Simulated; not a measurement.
# La3In (antiAuCu3): zero-pressure volume and bulk modulus with r²SCAN + D3(BJ)-ATM

Aim: take the cell of La3In (antiAuCu3) to zero pressure with r²SCAN + D3(BJ)-ATM, then fit an equation of state.

Method: DFT r²SCAN + D3(BJ)-ATM, scalar-relativistic, plane waves, PAW.

**The experiment to reproduce.**

From “Interstitial anionic electrons involved superconductivity and T-linear resistivity behavior in electride La3In”, 2024, arxiv:2410.10443, for a powder of La3In: lattice constant a 5.0785 ± 0.0003 Å.

The results are compared with them further down.

## Step 1: The starting structure

Symmetry: Pm-3m, No. 221, cubic system. The conventional cell has a = 5.085 Å, b = 5.085 Å, c = 5.085 Å, α = 90.00°, β = 90.00°, γ = 90.00°. La (site symmetry 4/mmm) has 8 La at 3.60 Å and 4 In at 3.60 Å as nearest neighbours. Around In (site symmetry m-3m) lie 12 La at 3.60 Å.

Structure file:

```
CELL_PARAMETERS angstrom
5.08540 0.00000 0.00000
0.00000 5.08540 0.00000
0.00000 0.00000 5.08540
ATOMIC_POSITIONS crystal
La 0.00000 0.50000 0.50000
La 0.50000 0.50000 0.00000
La 0.50000 0.00000 0.50000
In 0.00000 0.00000 0.00000
```

At PBE, an earlier run found -0.32 GPa for this cell of 32.879 Å³/atom (6×6×6 mesh), metallic.

## Step 2: At the given cell

input.yaml reads:

```yaml
crystal:
  lattice:
    - [5.085402317, 0.0, 0.0]
    - [0.0, 5.085402317, 0.0]
    - [0.0, 0.0, 5.085402317]
  atoms:
    - { symbol: La, position: [0.0, 0.5, 0.5] }
    - { symbol: La, position: [0.5, 0.5, 0.0] }
    - { symbol: La, position: [0.5, 0.0, 0.5] }
    - { symbol: In, position: [0.0, 0.0, 0.0] }
basis:
  ecutwfc: 500
  ecutrho_ratio: 4
kpoints:
  mp_grid: { grid: [6, 6, 6] }
hamiltonian:
  xc: r2scan
  dispersion: d3bjatm
scf:
  occupations: { method: gaussian, width: 0.05 }
output:
  forces: true
  stress: true
  eigenvalues: true
```

Run with:

```sh
$ dft run input.yaml --threads 4 --pin off --max-ram 6144MiB --backend cpu --events-out ev --progress --plain --runs-dir out
```

What it wrote (excerpt; [...] marks lines left out):

```text
Warning: RAYON_NUM_THREADS=4 ignored (pool sized by the plan → 4); use --threads N
[...]
Pseudopotentials: kind: paw
Pseudopotential: La, paw, valence charge 11, recommended cutoff 500 eV (meta_gga), La.paw
Pseudopotential: In, paw, valence charge 13, recommended cutoff 500 eV (meta_gga), In.paw
Functional definition: r2SCAN
[...]
Crystal: 4 atoms, lattice volume = 131.515 Å³
Basis set: ecut = 500 eV, 3287 PW (Γ), exchange–correlation on 160×160×160 points (64 copies of the dense FFT grid, shifted against one another)
Bands: 28, of which v1, the nominal top of the filled ones, is band 23 counted from 1 (22 counted from 0)
Symmetry: 48 space group operations
Space group: Pm-3m (ITA 221), of the structure as read, at distance tolerance 5.1e-5 Å
k-points: 20 of 216
[...]
SCF iter   1: F=—  HF=-24407.883366 eV  |F-HF|=—  |Δ(HF+E_count)|=         —  Δρ=8.83e-3  dr2=1.39e-1  dr2_τ=1.43e-2  ethr=1.77e-3  ⟨swp⟩=5.8  Hψ=2793  notcnv=0
[...]
SCF iter   8: F=-24408.068354 eV  HF=-24408.068354 eV  |F-HF|=3.12e-9  |Δ(HF+E_count)|=   8.13e-8  Δρ=2.94e-6  dr2=2.25e-8  dr2_τ=2.45e-10  ethr=2.17e-10  ⟨swp⟩=7.0  Hψ=3096  notcnv=0
[...]
SCF converged after 8 iterations
Free energy (F): -24408.068354 eV
[...]
E sigma→0 (E₀):  -24408.062513 eV
Entropy (-TS):   -0.011682 eV (-2.921 meV/atom)
Fermi energy:    11.404734 eV
[...]
--- Forces (eV/Å), atoms counted from 1 ---
  atom   1  La     0.00000000     0.00000000     0.00000000
  atom   2  La     0.00000000     0.00000000     0.00000000
  atom   3  La    -0.00000000    -0.00000000    -0.00000000
  atom   4  In    -0.00000000     0.00000000     0.00000000
[...]
--- Stress (GPa, compression-positive) ---
       -1.032681      -0.000000       0.000000
       -0.000000      -1.032681       0.000000
        0.000000       0.000000      -1.032681
  P = ⅓ Tr σ = -1.0327 GPa (-10.327 kbar)
--- Band table (eV; the first three rows and the last of 20) ---
[...]
```

Wall time 3.5 s (4 threads of Arm Neoverse V2, shared host); peak memory 0.8 GiB.

Result: volume 32.879 Å³/atom, pressure -1.03 GPa, a metal on this mesh.

## Step 3: Stepping to 32.652 Å³/atom

Changes to input.yaml since step 2:

```diff
@@ -2,5 +2,5 @@
   lattice:
-    - [5.085402317, 0.0, 0.0]
-    - [0.0, 5.085402317, 0.0]
-    - [0.0, 0.0, 5.085402317]
+    - [5.0737052113, 0.0, 0.0]
+    - [0.0, 5.0737052113, 0.0]
+    - [0.0, 0.0, 5.0737052113]
   atoms:
```

Run with:

```sh
$ dft run input.yaml --threads 4 --pin off --max-ram 6144MiB --backend cpu --events-out ev --progress --plain --runs-dir out
```

What it wrote (excerpt; [...] marks lines left out):

```text
Warning: RAYON_NUM_THREADS=4 ignored (pool sized by the plan → 4); use --threads N
[...]
[... 4 set-up lines as earlier in the session ...]
[...]
Crystal: 4 atoms, lattice volume = 130.610 Å³
Basis set: ecut = 500 eV, 3287 PW (Γ), exchange–correlation on 160×160×160 points (64 copies of the dense FFT grid, shifted against one another)
Bands: 28, of which v1, the nominal top of the filled ones, is band 23 counted from 1 (22 counted from 0)
[... 2 set-up lines as earlier in the session ...]
k-points: 20 of 216
[...]
SCF iter   1: F=—  HF=-24407.885655 eV  |F-HF|=—  |Δ(HF+E_count)|=         —  Δρ=8.86e-3  dr2=1.39e-1  dr2_τ=1.46e-2  ethr=1.77e-3  ⟨swp⟩=5.8  Hψ=2781  notcnv=0
[...]
SCF iter   8: F=-24408.073448 eV  HF=-24408.073448 eV  |F-HF|=1.85e-9  |Δ(HF+E_count)|=   7.72e-8  Δρ=2.80e-6  dr2=1.95e-8  dr2_τ=2.52e-10  ethr=2.17e-10  ⟨swp⟩=7.0  Hψ=3050  notcnv=0
[...]
SCF converged after 8 iterations
Free energy (F): -24408.073448 eV
[...]
E sigma→0 (E₀):  -24408.067658 eV
Entropy (-TS):   -0.011579 eV (-2.895 meV/atom)
Fermi energy:    11.496099 eV
[...]
--- Forces (eV/Å), atoms counted from 1 ---
  atom   1  La     0.00000000     0.00000000     0.00000000
  atom   2  La     0.00000000    -0.00000000    -0.00000000
  atom   3  La     0.00000000    -0.00000000     0.00000000
  atom   4  In    -0.00000000    -0.00000000    -0.00000000
[...]
--- Stress (GPa, compression-positive) ---
       -0.772059       0.000000      -0.000000
        0.000000      -0.772059       0.000000
        0.000000       0.000000      -0.772059
  P = ⅓ Tr σ = -0.7721 GPa (-7.721 kbar)
--- Band table (eV; the first three rows and the last of 20) ---
[...]
```

It took 3.5 s on 4 threads of Arm Neoverse V2, shared host; peak memory 0.8 GiB.

Read off: volume 32.652 Å³/atom, pressure -0.77 GPa, no gap.

## Step 4: Stepping to 32.029 Å³/atom

Changes to input.yaml since step 3:

```diff
@@ -2,5 +2,5 @@
   lattice:
-    - [5.0737052113, 0.0, 0.0]
-    - [0.0, 5.0737052113, 0.0]
-    - [0.0, 0.0, 5.0737052113]
+    - [5.0411885878, 0.0, 0.0]
+    - [0.0, 5.0411885878, 0.0]
+    - [0.0, 0.0, 5.0411885878]
   atoms:
```

Run with:

```sh
$ dft run input.yaml --threads 4 --pin off --max-ram 6144MiB --backend cpu --events-out ev --progress --plain --runs-dir out
```

What it wrote (excerpt; [...] marks lines left out):

```text
Warning: RAYON_NUM_THREADS=4 ignored (pool sized by the plan → 4); use --threads N
[...]
[... 4 set-up lines as earlier in the session ...]
[...]
Crystal: 4 atoms, lattice volume = 128.115 Å³
Basis set: ecut = 500 eV, 3239 PW (Γ), exchange–correlation on 160×160×160 points (64 copies of the dense FFT grid, shifted against one another)
Bands: 28, of which v1, the nominal top of the filled ones, is band 23 counted from 1 (22 counted from 0)
[... 1 set-up line as earlier in the session ...]
Space group: Pm-3m (ITA 221), of the structure as read, at distance tolerance 5.0e-5 Å
k-points: 20 of 216
[...]
SCF iter   1: F=—  HF=-24407.884406 eV  |F-HF|=—  |Δ(HF+E_count)|=         —  Δρ=8.96e-3  dr2=1.37e-1  dr2_τ=1.56e-2  ethr=1.77e-3  ⟨swp⟩=5.8  Hψ=2810  notcnv=0
[...]
SCF iter   9: F=-24408.079623 eV  HF=-24408.079623 eV  |F-HF|=7.79e-10  |Δ(HF+E_count)|=   3.75e-9  Δρ=1.34e-6  dr2=4.56e-9  dr2_τ=2.74e-11  ethr=2.17e-10  ⟨swp⟩=9.0  Hψ=2680  notcnv=0
[...]
SCF converged after 9 iterations
Free energy (F): -24408.079623 eV
[...]
E sigma→0 (E₀):  -24408.073913 eV
Entropy (-TS):   -0.011419 eV (-2.855 meV/atom)
Fermi energy:    11.754573 eV
[...]
--- Forces (eV/Å), atoms counted from 1 ---
  atom   1  La     0.00000000     0.00000000     0.00000000
  atom   2  La     0.00000000    -0.00000000    -0.00000000
  atom   3  La    -0.00000000    -0.00000000     0.00000000
  atom   4  In    -0.00000000     0.00000000     0.00000000
[...]
--- Stress (GPa, compression-positive) ---
       -0.011003       0.000000      -0.000000
        0.000000      -0.011003       0.000000
        0.000000       0.000000      -0.011003
  P = ⅓ Tr σ = -0.0110 GPa (-0.110 kbar)
--- Band table (eV; the first three rows and the last of 20) ---
[...]
```

It took 3.6 s on 4 threads of Arm Neoverse V2, shared host; peak memory 0.79 GiB.

This gives: volume 32.029 Å³/atom, pressure -0.01 GPa, no gap.

## Step 5: Volume × 0.98 of the new zero

Changes to input.yaml since step 4:

```diff
@@ -2,5 +2,5 @@
   lattice:
-    - [5.0411885878, 0.0, 0.0]
-    - [0.0, 5.0411885878, 0.0]
-    - [0.0, 0.0, 5.0411885878]
+    - [5.0073540879, 0.0, 0.0]
+    - [0.0, 5.0073540879, 0.0]
+    - [0.0, 0.0, 5.0073540879]
   atoms:
```

Run with:

```sh
$ dft run input.yaml --threads 4 --pin off --max-ram 6144MiB --backend cpu --events-out ev --progress --plain --runs-dir out
```

What it wrote (excerpt; [...] marks lines left out):

```text
Warning: RAYON_NUM_THREADS=4 ignored (pool sized by the plan → 4); use --threads N
[...]
[... 4 set-up lines as earlier in the session ...]
[...]
Crystal: 4 atoms, lattice volume = 125.552 Å³
Basis set: ecut = 500 eV, 3191 PW (Γ), exchange–correlation on 160×160×160 points (64 copies of the dense FFT grid, shifted against one another)
Bands: 28, of which v1, the nominal top of the filled ones, is band 23 counted from 1 (22 counted from 0)
[... 2 set-up lines as earlier in the session ...]
k-points: 20 of 216
[...]
SCF iter   1: F=—  HF=-24407.870255 eV  |F-HF|=—  |Δ(HF+E_count)|=         —  Δρ=9.04e-3  dr2=1.34e-1  dr2_τ=1.67e-2  ethr=1.77e-3  ⟨swp⟩=5.7  Hψ=2805  notcnv=0
[...]
SCF iter   9: F=-24408.073105 eV  HF=-24408.073105 eV  |F-HF|=1.56e-10  |Δ(HF+E_count)|=   4.85e-9  Δρ=1.09e-6  dr2=2.42e-9  dr2_τ=1.88e-11  ethr=2.17e-10  ⟨swp⟩=9.7  Hψ=2764  notcnv=0
[...]
SCF converged after 9 iterations
Free energy (F): -24408.073105 eV
[...]
E sigma→0 (E₀):  -24408.067476 eV
Entropy (-TS):   -0.011257 eV (-2.814 meV/atom)
Fermi energy:    12.031196 eV
[...]
--- Forces (eV/Å), atoms counted from 1 ---
  atom   1  La     0.00000000     0.00000000     0.00000000
  atom   2  La    -0.00000000    -0.00000000    -0.00000000
  atom   3  La    -0.00000000    -0.00000000    -0.00000000
  atom   4  In    -0.00000000     0.00000000     0.00000000
[...]
--- Stress (GPa, compression-positive) ---
        0.836285       0.000000       0.000000
        0.000000       0.836285       0.000000
        0.000000       0.000000       0.836285
  P = ⅓ Tr σ = 0.8363 GPa (8.363 kbar)
--- Band table (eV; the first three rows and the last of 20) ---
[...]
```

It took 3.6 s on 4 threads of Arm Neoverse V2, shared host; peak memory 0.79 GiB.

Result: volume 31.388 Å³/atom, pressure 0.84 GPa, metallic.

## Step 6: Volume × 1.02 of the new zero

Changes to input.yaml since step 5:

```diff
@@ -2,5 +2,5 @@
   lattice:
-    - [5.0073540879, 0.0, 0.0]
-    - [0.0, 5.0073540879, 0.0]
-    - [0.0, 0.0, 5.0073540879]
+    - [5.0745749157, 0.0, 0.0]
+    - [0.0, 5.0745749157, 0.0]
+    - [0.0, 0.0, 5.0745749157]
   atoms:
```

Run with:

```sh
$ dft run input.yaml --threads 4 --pin off --max-ram 6144MiB --backend cpu --events-out ev --progress --plain --runs-dir out
```

What it wrote (excerpt; [...] marks lines left out):

```text
Warning: RAYON_NUM_THREADS=4 ignored (pool sized by the plan → 4); use --threads N
[...]
[... 4 set-up lines as earlier in the session ...]
[...]
Crystal: 4 atoms, lattice volume = 130.677 Å³
Basis set: ecut = 500 eV, 3287 PW (Γ), exchange–correlation on 160×160×160 points (64 copies of the dense FFT grid, shifted against one another)
Bands: 28, of which v1, the nominal top of the filled ones, is band 23 counted from 1 (22 counted from 0)
[... 2 set-up lines as earlier in the session ...]
k-points: 20 of 216
[...]
SCF iter   1: F=—  HF=-24407.885582 eV  |F-HF|=—  |Δ(HF+E_count)|=         —  Δρ=8.86e-3  dr2=1.39e-1  dr2_τ=1.46e-2  ethr=1.77e-3  ⟨swp⟩=5.8  Hψ=2780  notcnv=0
[...]
SCF iter   8: F=-24408.073126 eV  HF=-24408.073126 eV  |F-HF|=1.93e-9  |Δ(HF+E_count)|=   7.87e-8  Δρ=2.79e-6  dr2=1.95e-8  dr2_τ=2.59e-10  ethr=2.17e-10  ⟨swp⟩=7.2  Hψ=3039  notcnv=0
[...]
SCF converged after 8 iterations
Free energy (F): -24408.073126 eV
[...]
E sigma→0 (E₀):  -24408.067333 eV
Entropy (-TS):   -0.011586 eV (-2.896 meV/atom)
Fermi energy:    11.489276 eV
[...]
--- Forces (eV/Å), atoms counted from 1 ---
  atom   1  La     0.00000000    -0.00000000    -0.00000000
  atom   2  La     0.00000000    -0.00000000    -0.00000000
  atom   3  La     0.00000000    -0.00000000    -0.00000000
  atom   4  In     0.00000000     0.00000000     0.00000000
[...]
--- Stress (GPa, compression-positive) ---
       -0.791674       0.000000       0.000000
       -0.000000      -0.791674       0.000000
       -0.000000       0.000000      -0.791674
  P = ⅓ Tr σ = -0.7917 GPa (-7.917 kbar)
--- Band table (eV; the first three rows and the last of 20) ---
[...]
```

Run time: 3.6 s. Hardware: 4 threads of Arm Neoverse V2, shared host; peak memory 0.78 GiB.

This gives: volume 32.669 Å³/atom, pressure -0.79 GPa, no gap.

## Step 7: Volume × 0.96 of the new zero

Changes to input.yaml since step 6:

```diff
@@ -2,5 +2,5 @@
   lattice:
-    - [5.0745749157, 0.0, 0.0]
-    - [0.0, 5.0745749157, 0.0]
-    - [0.0, 0.0, 5.0745749157]
+    - [4.9730560657, 0.0, 0.0]
+    - [0.0, 4.9730560657, 0.0]
+    - [0.0, 0.0, 4.9730560657]
   atoms:
```

Run with:

```sh
$ dft run input.yaml --threads 4 --pin off --max-ram 6144MiB --backend cpu --events-out ev --progress --plain --runs-dir out
```

What it wrote (excerpt; [...] marks lines left out):

```text
Warning: RAYON_NUM_THREADS=4 ignored (pool sized by the plan → 4); use --threads N
[...]
[... 4 set-up lines as earlier in the session ...]
[...]
Crystal: 4 atoms, lattice volume = 122.990 Å³
Basis set: ecut = 500 eV, 3119 PW (Γ), exchange–correlation on 160×160×160 points (64 copies of the dense FFT grid, shifted against one another)
Bands: 28, of which v1, the nominal top of the filled ones, is band 23 counted from 1 (22 counted from 0)
[... 2 set-up lines as earlier in the session ...]
k-points: 20 of 216
[...]
SCF iter   1: F=—  HF=-24407.841437 eV  |F-HF|=—  |Δ(HF+E_count)|=         —  Δρ=9.14e-3  dr2=1.33e-1  dr2_τ=1.80e-2  ethr=1.77e-3  ⟨swp⟩=5.6  Hψ=2768  notcnv=0
[...]
SCF iter   9: F=-24408.052461 eV  HF=-24408.052461 eV  |F-HF|=5.24e-10  |Δ(HF+E_count)|=   6.00e-9  Δρ=9.51e-7  dr2=1.45e-9  dr2_τ=1.72e-11  ethr=2.17e-10  ⟨swp⟩=10.0  Hψ=2772  notcnv=0
[...]
SCF converged after 9 iterations
Free energy (F): -24408.052461 eV
[...]
E sigma→0 (E₀):  -24408.047143 eV
Entropy (-TS):   -0.010635 eV (-2.659 meV/atom)
Fermi energy:    12.319782 eV
[...]
--- Forces (eV/Å), atoms counted from 1 ---
  atom   1  La     0.00000000     0.00000000    -0.00000000
  atom   2  La    -0.00000000     0.00000000     0.00000000
  atom   3  La    -0.00000000    -0.00000000    -0.00000000
  atom   4  In     0.00000000     0.00000000    -0.00000000
[...]
--- Stress (GPa, compression-positive) ---
        1.759468       0.000000       0.000000
        0.000000       1.759468       0.000000
        0.000000       0.000000       1.759468
  P = ⅓ Tr σ = 1.7595 GPa (17.595 kbar)
--- Band table (eV; the first three rows and the last of 20) ---
[...]
```

Run time: 3.6 s. Hardware: 4 threads of Arm Neoverse V2, shared host; peak memory 0.78 GiB.

Read off: volume 30.748 Å³/atom, pressure 1.76 GPa, metallic.

## Step 8: Volume × 1.04 of the new zero

Changes to input.yaml since step 7:

```diff
@@ -2,5 +2,5 @@
   lattice:
-    - [4.9730560657, 0.0, 0.0]
-    - [0.0, 4.9730560657, 0.0]
-    - [0.0, 0.0, 4.9730560657]
+    - [5.1075276242, 0.0, 0.0]
+    - [0.0, 5.1075276242, 0.0]
+    - [0.0, 0.0, 5.1075276242]
   atoms:
```

Run with:

```sh
$ dft run input.yaml --threads 4 --pin off --max-ram 6144MiB --backend cpu --events-out ev --progress --plain --runs-dir out
```

What it wrote (excerpt; [...] marks lines left out):

```text
Warning: RAYON_NUM_THREADS=4 ignored (pool sized by the plan → 4); use --threads N
[...]
[... 4 set-up lines as earlier in the session ...]
[...]
Crystal: 4 atoms, lattice volume = 133.239 Å³
Basis set: ecut = 500 eV, 3407 PW (Γ), exchange–correlation on 160×160×160 points (64 copies of the dense FFT grid, shifted against one another)
Bands: 28, of which v1, the nominal top of the filled ones, is band 23 counted from 1 (22 counted from 0)
[... 2 set-up lines as earlier in the session ...]
k-points: 20 of 216
[...]
SCF iter   1: F=—  HF=-24407.874924 eV  |F-HF|=—  |Δ(HF+E_count)|=         —  Δρ=8.75e-3  dr2=1.40e-1  dr2_τ=1.36e-2  ethr=1.77e-3  ⟨swp⟩=5.8  Hψ=2820  notcnv=0
[...]
SCF iter   8: F=-24408.054642 eV  HF=-24408.054642 eV  |F-HF|=1.28e-8  |Δ(HF+E_count)|=   9.62e-8  Δρ=4.42e-6  dr2=5.34e-8  dr2_τ=2.56e-10  ethr=2.17e-10  ⟨swp⟩=9.3  Hψ=2893  notcnv=0
[...]
SCF converged after 8 iterations
Free energy (F): -24408.054642 eV
[...]
E sigma→0 (E₀):  -24408.048675 eV
Entropy (-TS):   -0.011934 eV (-2.984 meV/atom)
Fermi energy:    11.234054 eV
[...]
--- Forces (eV/Å), atoms counted from 1 ---
  atom   1  La     0.00000000    -0.00000000    -0.00000000
  atom   2  La     0.00000000    -0.00000000     0.00000000
  atom   3  La     0.00000000    -0.00000000     0.00000000
  atom   4  In     0.00000000     0.00000000     0.00000000
[...]
--- Stress (GPa, compression-positive) ---
       -1.506081       0.000000       0.000000
       -0.000000      -1.506081       0.000000
        0.000000       0.000000      -1.506081
  P = ⅓ Tr σ = -1.5061 GPa (-15.061 kbar)
--- Band table (eV; the first three rows and the last of 20) ---
[...]
```

Run time: 3.6 s. Hardware: 4 threads of Arm Neoverse V2, shared host; peak memory 0.79 GiB.

In short: volume 33.310 Å³/atom, pressure -1.51 GPa, a metal on this mesh.

## Step 9: Energy and pressure against volume

Energies have the smearing extrapolated to zero and count from the lowest point.

| volume (Å³/atom) | energy (meV/atom) | pressure (GPa) |
| --- | --- | --- |
| 30.748 | 6.69 | 1.76 |
| 31.388 | 1.61 | 0.84 |
| 32.029 | 0.00 | -0.01 |
| 32.669 | 1.64 | -0.79 |
| 33.310 | 6.31 | -1.51 |

volume (Å³/atom), energy (meV/atom) and a bar:
```
    30.75        6.7 ##############################
    31.39        1.6 #######
    32.03        0.0 
    32.67        1.6 #######
    33.31        6.3 ############################
```

## Step 10: What came out

| quantity | value |
| --- | --- |
| V0 | 32.018 Å³/atom |
| B0 | 41 GPa |
| gap on the mesh | none (metal) |
| dispersion energy | -175 meV/atom |
| time in all | 25 s |

**Reading.** r²SCAN + D3(BJ)-ATM puts the minimum at 32.02 Å³/atom, -2.6 % from the cell given, which stood at -0.3 GPa under PBE, with a bulk modulus of 41 GPa. Against the measured lattice constant a of La3In, 5.0785 Å (powder; “Interstitial anionic electrons involved superconductivity and T-linear resistivity behavior in electride La3In”, 2024, arxiv:2410.10443), the calculated 5.041 Å is off by -0.7 %. The calculation is for 0 K without zero-point motion.
